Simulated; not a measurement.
Input and command of a calculation (plane waves; scalar-relativistic PAW potentials unless the input names others):

```yaml
crystal:
  lattice:
    - [0.0, 1.90155, 1.90155]
    - [1.863519, 0.0, 1.90155]
    - [1.863519, 1.90155, 0.0]
  atoms:
    - { symbol: Rh, position: [0.0, 0.0, 0.0] }
basis:
  ecutwfc: 420
kpoints:
  mp_grid: { grid: [1, 1, 1] }
hamiltonian:
  xc: lda
scf:
  occupations: { method: gaussian, width: 0.15 }
  max_iter: 100
output:
  forces: true
  eigenvalues: true
  stress: true
```

```bash
dft run input.yaml --threads 1 --pin off --max-ram 2560MiB --backend cpu --events-out ev --progress --plain --runs-dir out
```

Abridged log:
```
Pseudopotentials: kind: paw
Pseudopotential: Rh, paw, valence charge 17, recommended cutoff 420 eV (normal)
Functional definition: SPW92
Crystal: 1 atom, lattice volume = 13.477 Å³
Basis set: ecut = 420 eV, 275 PW (Γ)
Bands: 13, of which v1, the nominal top of the filled ones, is band 9 counted from 1 (8 counted from 0)
Symmetry: 16 space group operations
Space group: I4/mmm (ITA 139), of the structure as read, at distance tolerance 2.4e-5 Å
k-points: 1
Initial density: superposition of atomic densities (neutral atoms: chi_scale 0, normalization atom), corrected by the library's trained network
Initial wavefunctions: pseudopotential atomic-orbital guess
Functional: x = slater, c = lda
SCF iter   1: F=—  HF=-6284.333007 eV  |F-HF|=—  |Δ(HF+E_count)|=         —  Δρ=2.89e-1  dr2=1.98e0  ethr=1.77e-3  ⟨swp⟩=4.0  Hψ=63  notcnv=0
SCF iter   2: F=—  HF=-6284.064195 eV  |F-HF|=—  |Δ(HF+E_count)|=   2.69e-1  Δρ=2.40e-1  dr2=1.62e0  ethr=1.77e-3  ⟨swp⟩=2.0  Hψ=33  notcnv=0
SCF iter   3: F=—  HF=-6283.948267 eV  |F-HF|=—  |Δ(HF+E_count)|=   1.16e-1  Δρ=1.62e-1  dr2=7.34e-1  ethr=1.77e-3  ⟨swp⟩=3.0  Hψ=25  notcnv=0
SCF iter   4: F=—  HF=-6283.845916 eV  |F-HF|=—  |Δ(HF+E_count)|=   1.02e-1  Δρ=8.49e-2  dr2=2.13e-1  ethr=1.77e-3  ⟨swp⟩=1.0  Hψ=21  notcnv=0
SCF iter   5: F=—  HF=-6283.828175 eV  |F-HF|=—  |Δ(HF+E_count)|=   1.77e-2  Δρ=2.25e-2  dr2=1.52e-2  ethr=1.26e-3  ⟨swp⟩=1.0  Hψ=13  notcnv=0
SCF iter   6: F=—  HF=-6283.827246 eV  |F-HF|=—  |Δ(HF+E_count)|=   9.29e-4  Δρ=3.08e-3  dr2=2.58e-4  ethr=8.95e-5  ⟨swp⟩=1.0  Hψ=13  notcnv=0
SCF iter   7: F=—  HF=-6283.827240 eV  |F-HF|=—  |Δ(HF+E_count)|=   5.68e-6  Δρ=7.39e-4  dr2=1.46e-5  ethr=1.52e-6  ⟨swp⟩=1.0  Hψ=13  notcnv=0
SCF iter   8: F=—  HF=-6283.827239 eV  |F-HF|=—  |Δ(HF+E_count)|=   1.23e-6  Δρ=1.81e-4  dr2=9.29e-7  ethr=8.56e-8  ⟨swp⟩=1.0  Hψ=13  notcnv=0
SCF iter   9: F=-6283.827239 eV  HF=-6283.827239 eV  |F-HF|=4.48e-8  |Δ(HF+E_count)|=   2.48e-8  Δρ=5.79e-5  dr2=9.98e-8  ethr=5.88e-10  ⟨swp⟩=3.0  Hψ=48  notcnv=0
SCF 1 converged in 9 iterations: F = -6283.827239 eV  dr2 = 9.98e-8
SCF converged after 9 iterations
Free energy (F): -6283.827239 eV
Harris-Foulkes:  -6283.827239 eV  (|F-HF|=4.48e-8)
Internal energy: -6283.694805 eV  (E = F + TS)
E sigma→0 (E₀):  -6283.761022 eV
Entropy (-TS):   -0.132434 eV (-132.434 meV/atom)
Fermi energy:    21.104320 eV
--- Forces (eV/Å), atoms counted from 1 ---
  atom   1  Rh     0.00000000     0.00000000     0.00000000
--- Stress (GPa, compression-positive) ---
       20.513166       0.000000       0.000000
        0.000000      24.514687       0.000000
        0.000000       0.000000      24.514687
  P = ⅓ Tr σ = 23.1808 GPa (231.808 kbar)
```

Problem. Find the fault.

Solution. The fault is one k-point for a small cell (kpoints.mp_grid.grid: [22, 22, 22] → [1, 1, 1], the first being the value of the sound run). Setting it back cures it. The run converged all the same, with an energy at zero smearing 5.1 eV/atom below the reference's, pressure 23.18 GPa, largest force 0.000 eV/Å, no gap on the mesh, so convergence alone doesn't show that an input is right. A reference run from the same start on usual settings converged with pressure -5.61 GPa, largest force 0.000 eV/Å, no gap on the mesh.

Time: 0.82 s on 1 thread of AMD EPYC (Zen 3), with other jobs on the host, peak memory 0.25 GiB.